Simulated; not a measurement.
NMR crystallography of KBr with oxygen replacing Br: given against relaxed positions

Start: a supercell of KBr (CsCl type, Pm-3m) built from a Materials Project structure (computed, not necessarily an observed phase), with all atoms left at the host's positions.

```
CELL_PARAMETERS angstrom
0.00000 8.08700 8.08700
8.08700 0.00000 8.08700
8.08700 8.08700 0.00000
ATOMIC_POSITIONS crystal
K 0.00000 0.00000 0.00000
K 0.50000 0.00000 0.00000
K 0.00000 0.50000 0.00000
K 0.00000 0.00000 0.50000
K 0.25000 0.25000 0.25000
K 0.50000 0.50000 0.00000
K 0.50000 0.00000 0.50000
K 0.75000 0.25000 0.25000
K 0.00000 0.50000 0.50000
K 0.25000 0.75000 0.25000
K 0.25000 0.25000 0.75000
K 0.50000 0.50000 0.50000
K 0.75000 0.75000 0.25000
K 0.75000 0.25000 0.75000
K 0.25000 0.75000 0.75000
K 0.75000 0.75000 0.75000
O 0.12500 0.12500 0.12500
Br 0.62500 0.12500 0.12500
Br 0.12500 0.62500 0.12500
Br 0.12500 0.12500 0.62500
Br 0.37500 0.37500 0.37500
Br 0.62500 0.62500 0.12500
Br 0.62500 0.12500 0.62500
Br 0.87500 0.37500 0.37500
Br 0.12500 0.62500 0.62500
Br 0.37500 0.87500 0.37500
Br 0.37500 0.37500 0.87500
Br 0.62500 0.62500 0.62500
Br 0.87500 0.87500 0.37500
Br 0.87500 0.37500 0.87500
Br 0.37500 0.87500 0.87500
Br 0.87500 0.87500 0.87500
```

Atoms are numbered from 1 in the order listed; like atoms form one site, named after its first atom.

Method: Kohn–Sham DFT, PBE, plane waves and PAW, scalar-relativistic, 420 eV cutoff, Γ-centred 2×2×2 k-points, Fermi–Dirac smearing 0.01 eV, cell charge -1.

The largest force at the start is 0.57 eV/Å. Relaxing the ions at fixed cell moves them by 0.455 Å at most (atom 8, K) and 0.238 Å rms.

```csv
site,atom,moved (Å),first shell before,first shell after,V_zz before (10²¹ V/m²),η before
K1,1,0.455,7 Br at 3.50 Å; also 1 O at 3.50 Å,"1 O at 3.05 Å, 7 Br at 3.40–3.96 Å; also 6 K at 3.52–4.26 Å",-0.75,0.00
K6,6,0.134,8 Br at 3.50 Å,8 Br at 3.37–3.64 Å,0.078,0.00
O,17,0.000,8 K at 3.50 Å,8 K at 3.05 Å,0.00,–
Br18,18,0.000,8 K at 3.50 Å,8 K at 3.46–3.68 Å,-1.22,0.12
Br24,24,0.031,8 K at 3.50 Å,8 K at 3.40–3.53 Å,-2.05,0.00
```

Task: How do the gradients change?

Result: 

| site | atom | V_zz after | η after | change of V_zz |
| --- | --- | --- | --- | --- |
| K1 | 1 | -1.05 | 0.00 | -0.30 |
| K6 | 6 | -0.26 | 0.00 | -0.34 |
| O | 17 | 0.00 | – | 0.00 |
| Br18 | 18 | 1.91 | 0.76 | +3.13 |
| Br24 | 24 | 0.66 | 0.00 | +2.71 |

The largest change of V_zz is on Br18, from -1.22 to 1.91. In per cent, |V_zz| changes by +40 on K (all sites that start above 0.5, bar those whose gradient vanishes or changes sign or whose main axis turns by over 40°). Where |V_zz| stays above 0.1, η moves most on Br18, from 0.12 to 0.76. V_zz changes sign on Br24 (same axis), Br18 (same axis), K6 (same axis). Other sites without a gradient aren't listed.

The defect repeats with the cell of 32 atoms, so it feels its images: sites between two images don't show the values beside a lone defect, and zeros or small values of η there can come from the images' arrangement. A uniform background compensates the cell's charge.
Before: With a gap of 0.3 eV on this mesh, small gradients can still move by 0.1 × 10²¹ V/m² or more as the k-mesh gets denser. The neighbours have not yet relaxed around the defect (largest force 0.57 eV/Å), so a real crystal will differ.
After: The relaxation keeps the site symmetry m-3m of the start, so the impurity can't leave its site; a start off the site could end lower.

Time and hardware: of two timed runs behind this (inputs of 32 atoms), the shorter took 57 s of wall time and the longer 1.9 min, on one thread of Intel Xeon Platinum 8488C (Sapphire Rapids). Launch command: `dft run input.yaml --threads 1 --pin off --max-ram 3072MiB --backend cpu --events-out ev --progress --plain --runs-dir out`. The machines were shared, and the program was a development build.
